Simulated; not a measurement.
HfS2:

```
Hf S
1.0
     3.63966    0.00000    0.00000
    -1.81983    3.15204    0.00000
     0.00000    0.00000    6.05556
Hf S
1 2
Direct
  0.00000 0.00000 0.00000
  0.33333 0.66667 0.23605
  0.66667 0.33333 0.76395
```

The cell is a database's computed one.

- Program: an electronic-structure code
- Task: relaxation of cell and atoms
- Functional: HSE06
- Potentials or basis: built-in PAW
- Cutoff: 420 eV (not typed: the program's choice for these potentials)
- k mesh: 6 × 6 × 4
- Occupations: fermi-dirac, width 0.05 eV
- Spin: no spin polarisation

At the start: volume 23.16 Å³/atom.

**Question.** Where does the relaxation end?

**Answer.** It ends after 11 steps and the volume is 25.69 Å³/atom (+10.9 %); space group P-3m1 (No. 164, to 0.05 Å).

Step by step:
| step | energy change (eV) | largest force (eV/Å) | volume (Å³) |
| --- | --- | --- | --- |
| 1 | 0.0000 | 0.0472 | 69.47 |
| 2 | -0.0063 | 0.0368 | 72.29 |
| 3 | -0.0109 | 0.0240 | 73.13 |
| 4 | -0.0125 | 0.0176 | 74.46 |
| 5 | -0.0127 | 0.0051 | 75.18 |
| 6 | -0.0126 | 0.0007 | 75.51 |
| 7 | -0.0150 | 0.0003 | 75.51 |
| 8 | -0.0151 | 0.0037 | 76.38 |
| 9 | -0.0150 | 0.0011 | 76.93 |
| 10 | -0.0150 | 0.0004 | 77.07 |
| 11 | -0.0154 | 0.0006 | 77.07 |

Final structure:
```xyz
3
Lattice="3.6515 0.0000 0.0000 -1.8257 3.1623 0.0000 0.0000 0.0000 6.6743" Properties=species:S:1:pos:R:3 pbc="T T T"
Hf    0.0000    0.0000    0.0000
S     0.0000    2.1082    1.4319
S     1.8257    1.0541    5.2424
```

Caveat: the plane-wave basis is chosen anew once the cell has moved, so the energies of steps on either side of that aren't comparable; this functional lacks dispersion, which binds the layers, so the pressure and a relaxed spacing across them are unreliable; the PAW data sets come from PBE, with cores solved anew for the run's functional, which leaves a small shift of forces and pressure.

The HSE06 cell relaxation behind this (3 atoms in its input) took 4.4 min (wall time) on one NVIDIA H100 GPU, with 2 threads of AMD EPYC 7R13 (Zen 3). The host was shared with other jobs. The program was a development build.
